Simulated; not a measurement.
Structure from Materials Project entry mp-23222 (possibly hypothetical), not relaxed further.

Li3Bi: DFT, r2SCAN, all-electron LAPW, scalar-relativistic.

Command: `dft run input.yaml --threads 1 --pin off --max-ram 4096MiB --backend cpu --events-out ev --progress --plain --runs-dir out` The run took about 14 s on 1 thread of a shared machine.

```yaml
crystal:
  lattice:
    - [0.0, 3.3454961995, 3.3454961995]
    - [3.3454961995, 0.0, 3.3454961995]
    - [3.3454961995, 3.3454961995, 0.0]
  atoms:
    - { symbol: Li, position: [0.75, 0.75, 0.75] }
    - { symbol: Li, position: [0.5, 0.5, 0.5] }
    - { symbol: Li, position: [0.25, 0.25, 0.25] }
    - { symbol: Bi, position: [0.0, 0.0, 0.0] }
kpoints:
  mp_grid: { grid: [8, 8, 8] }
  band_path:
    path:
      - [0.0, 0.0, 0.0]
      - [0.5, 0.0, 0.5]
      - [0.625, 0.25, 0.625]
      - [0.375, 0.375, 0.75]
      - [0.0, 0.0, 0.0]
      - [0.5, 0.5, 0.5]
      - [0.5, 0.25, 0.75]
      - [0.5, 0.0, 0.5]
    npoints: 8
scf:
  occupations: { method: fermi_dirac, width: 0.01 }
hamiltonian:
  xc: r2scan
  pseudopotentials: { kind: all_electron, lapw: { basis_error: 0.001 } }
output:
  forces: true
  stress: true
  eigenvalues: true
  populations: true
  dos: { projected: true, de: 0.2, e_range: [-14, 8] }
```

Output:

```
Li: projections on atomic orbitals take those of the free atom 1s2 2s1, of charge +0.00 (hamiltonian.pseudopotentials.projection_atoms)
Bi: projections on atomic orbitals take those of the free atom 1s2 2s2 2p6 3s2 3p6 3d10 4s2 4p6 4d10 4f14 5s2 5p6 5d10 6s2 6p3, of charge +0.00 (hamiltonian.pseudopotentials.projection_atoms)
LAPW: plane waves up to 6.303 Å⁻¹, error target 1.0e-3 eV per atom; small_component_spin mean_spin; Li in spheres of 1.148 Å, 3 of its electrons in bands, Dirac shells []; Bi in spheres of 1.749 Å, 37 of its electrons in bands, Dirac shells []
Engine: dft
Pseudopotentials: kind: all_electron
Pseudopotential: Li, LAPW, valence charge 3, Koelling and Harmon's equation, gaussian nucleus
Pseudopotential: Bi, LAPW, valence charge 37, Koelling and Harmon's equation, gaussian nucleus
Functional definition: r2SCAN
  parameter k0 = 0.174
  parameter k1 = 0.065
  parameter a1 = 4.9479
  exchange = r2scan_x(k0 = k0, k1 = k1, a1 = a1)
  correlation = r2scan_c
Crystal: 4 atoms, lattice volume = 74.888 Å³
Basis set: ecut = 151.3603066252685 eV, 331 PW (Γ), exchange–correlation at level 3
Bands: 28, of which v1, the nominal top of the filled ones, is band 23 counted from 1 (22 counted from 0)
Symmetry: 48 space group operations
Space group: Fm-3m (ITA 225), of the structure as read, at distance tolerance 4.2e-5 Å
k-points: 29 of 512
Non-local potential: Li, projectors of the file, none
Non-local potential: Bi, projectors of the file, none
Initial density: superposition of atomic densities (chi_scale 0.1, normalization cell, long waves kept (reshape's long-wave potential 0.00 eV rms))
Initial wavefunctions: plane waves of lowest kinetic energy (no species holds an atomic orbital)
Functional: x = r2scan, c = r2scan; τ floored in thin density (d = 2e-4 eV/Å³)
iter 1 solved again at ethr=4.94e-4 eV; its pass at ethr=1.00e-1 eV (dr2=2.27e-1 eV) is discarded
SCF iter   1: F=—  HF=-586394.094941 eV  |F-HF|=—  |Δ(HF+E_count)|=         —  Δρ=1.05e-2  dr2=2.27e-1  dr2_τ=8.15e-1  ethr=4.94e-4  ⟨swp⟩=2.7  Hψ=5213  notcnv=0
preconditioner: auto → none  [insulator: Δε(μ)=0.683 eV  Ē_g=8.835 eV  σ=0.010 eV  W_gap=1.00  n_scr=14 (ndim 8)  ℏωp=12.1 eV  f_vac=0.000  D(μ)=0.00/eV (n_scr^D=0)  ε∞_Penn≈2.9]
SCF iter   2: F=—  HF=-586394.115138 eV  |F-HF|=—  |Δ(HF+E_count)|=   2.02e-2  Δρ=4.81e-3  dr2=4.47e-2  dr2_τ=3.20e-2  ethr=4.94e-4  ⟨swp⟩=2.1  Hψ=2465  notcnv=0
iter 3 solved again at ethr=2.80e-6 eV; its pass at ethr=9.71e-5 eV (dr2=1.29e-3 eV) is discarded
SCF iter   3: F=—  HF=-586394.166802 eV  |F-HF|=—  |Δ(HF+E_count)|=   5.17e-2  Δρ=9.24e-4  dr2=1.29e-3  dr2_τ=5.23e-2  ethr=2.80e-6  ⟨swp⟩=2.0  Hψ=4403  notcnv=0
SCF iter   4: F=—  HF=-586394.169283 eV  |F-HF|=—  |Δ(HF+E_count)|=         —  Δρ=4.03e-4  dr2=2.51e-4  dr2_τ=6.94e-4  ethr=2.80e-6  ⟨swp⟩=3.0  Hψ=2616  notcnv=0
the basis was enlarged: its passes take 547.9 KiB over the memory plan, 1 of 1 planned eigensolver slots
SCF iter   5: F=—  HF=-586394.169785 eV  |F-HF|=—  |Δ(HF+E_count)|=   5.02e-4  Δρ=8.33e-5  dr2=3.57e-6  dr2_τ=6.64e-6  ethr=5.45e-7  ⟨swp⟩=3.0  Hψ=2583  notcnv=0
SCF iter   6: F=—  HF=-586394.169817 eV  |F-HF|=—  |Δ(HF+E_count)|=   3.16e-5  Δρ=3.54e-5  dr2=8.98e-7  dr2_τ=5.40e-7  ethr=7.76e-9  ⟨swp⟩=3.0  Hψ=2466  notcnv=0
SCF iter   7: F=-586394.169825 eV  HF=-586394.169825 eV  |F-HF|=3.19e-7  |Δ(HF+E_count)|=   7.52e-6  Δρ=8.39e-6  dr2=7.05e-8  dr2_τ=6.26e-8  ethr=1.95e-9  ⟨swp⟩=3.2  Hψ=2444  notcnv=0
SCF 1 converged in 7 iterations: F = -586394.169825 eV  dr2 = 7.05e-8
NSCF: frozen V_eff on 57 k-points
SCF converged after 7 iterations
Free energy (F): -586394.169825 eV
Harris-Foulkes:  -586394.169825 eV  (|F-HF|=3.19e-7)
Internal energy: -586394.169825 eV  (E = F + TS)
E sigma→0 (E₀):  -586394.169825 eV
Fermi energy:    7.980074 eV
--- Per-component energies (eV) ---
  E_band       = -3147.791926
  E_kinetic    = 678615.937949
  E_xc         = -11034.561650
  E_electrostatic = -1253975.546124  (all electrons and nuclei)
  E_smearing   = -0.000000  (= −TS)
  E_closure    = 0.000000  (closes the sum)
  Σ components = -586394.169825   (vs F -586394.169825, Δ=0.00e0)
  Basis errors (estimates in eV, not in F): energy 5.6e-4 per atom: plane waves 5.1e-4 (3.6e-4 summed), levels above the bands 1.0e-194, relativity 4.7e-7, radial functions 4.5e-5, core shells 6.9e-10; eigenvalues (radial functions only) 3.8e-6; not estimated: angular momenta, meshes, grids; target (lapw.basis_error) 1.0e-3; muffin-tin radii Li 1.148 Å, Bi 1.749 Å
--- Forces (eV/Å), atoms counted from 1 ---
  atom   1  Li    -0.00000000     0.00000000    -0.00000000
  atom   2  Li    -0.00000000    -0.00000000     0.00000000
  atom   3  Li    -0.00000000     0.00000000     0.00000000
  atom   4  Bi    -0.00000000     0.00000000    -0.00000000
  max |Σ_I F_I| component: 2.78e-17 eV/Å
--- Stress (GPa, compression-positive) ---
        0.145918       0.000000       0.000000
        0.000000       0.145918      -0.000000
        0.000000      -0.000000       0.145918
  P = ⅓ Tr σ = 0.1459 GPa (1.459 kbar)
--- Band table (eV; the first three rows and the last of 29) ---
  k-point 0: bands = ["-147.4725", "-141.2736", "-141.2731", "-141.2731", "-141.2731", "-141.2727", "-141.2727", "-141.2727", "-85.0459", "-85.0459", "-85.0459", "-41.1928", "-40.2972", "-40.2902", "-14.8119", "-14.8119", "-14.8119", "-14.7877", "-14.7877", "-3.5148", "7.5941", "7.5941", "7.5941", "9.1827", "10.9866", "10.9866", "10.9866", "12.9005"]
  k-point 1: bands = ["-147.4725", "-141.2736", "-141.2731", "-141.2731", "-141.2731", "-141.2727", "-141.2727", "-141.2727", "-85.0459", "-85.0459", "-85.0459", "-41.1927", "-40.2969", "-40.2904", "-14.8111", "-14.8110", "-14.8110", "-14.7877", "-14.7877", "-3.4469", "6.4487", "7.4522", "7.4522", "9.7029", "11.2313", "11.2313", "11.7457", "12.4135"]
  k-point 2: bands = ["-147.4725", "-141.2736", "-141.2731", "-141.2731", "-141.2731", "-141.2727", "-141.2727", "-141.2727", "-85.0459", "-85.0459", "-85.0459", "-41.1926", "-40.2961", "-40.2912", "-14.8093", "-14.8092", "-14.8092", "-14.7874", "-14.7874", "-3.2700", "4.9896", "7.1848", "7.1848", "9.8055", "10.9469", "10.9469", "12.8714", "12.8714"]
  k-point 28: bands = ["-147.4725", "-141.2736", "-141.2731", "-141.2731", "-141.2731", "-141.2727", "-141.2727", "-141.2727", "-85.0459", "-85.0459", "-85.0459", "-41.1924", "-40.2936", "-40.2936", "-14.8063", "-14.8063", "-14.8007", "-14.7896", "-14.7854", "-2.7765", "4.6175", "4.6175", "5.0377", "10.5008", "11.2913", "13.0067", "13.0067", "15.9458"]
--- Löwdin populations: 4 sites ---
  site symbol       q [e]
     0     Li      2.4243
     1     Li      2.4059
     2     Li      2.4243
     3     Bi     84.5114
  spilling = 0.002546 (of n_electrons = 92.000000)
```

populations.tsv:

```
# site	symbol	l	j	q
# orbitals = lowdin
# n_electrons = 92.000000
# spilling = 0.002546
# projection_atom_Li: 1s2 2s1
# projection_atom_Bi: 1s2 2s2 2p6 3s2 3p6 3d10 4s2 4p6 4d10 4f14 5s2 5p6 5d10 6s2 6p3
0	Li	0_1S	-	1.985783
0	Li	0_2S	-	0.438487
1	Li	0_1S	-	1.985216
1	Li	0_2S	-	0.420653
2	Li	0_1S	-	1.985783
2	Li	0_2S	-	0.438487
3	Bi	0_1S	-	2.000000
3	Bi	0_2S	-	1.999992
3	Bi	0_3S	-	1.999903
3	Bi	0_4S	-	1.999160
3	Bi	0_5S	-	1.991178
3	Bi	0_6S	-	1.730549
3	Bi	1_2P	-	6.000000
3	Bi	1_3P	-	5.999991
3	Bi	1_4P	-	5.999937
3	Bi	1_5P	-	5.996231
3	Bi	1_6P	-	4.801666
3	Bi	2_3D	-	9.999996
3	Bi	2_4D	-	9.999974
3	Bi	2_5D	-	9.992837
3	Bi	3_4F	-	13.999966
```
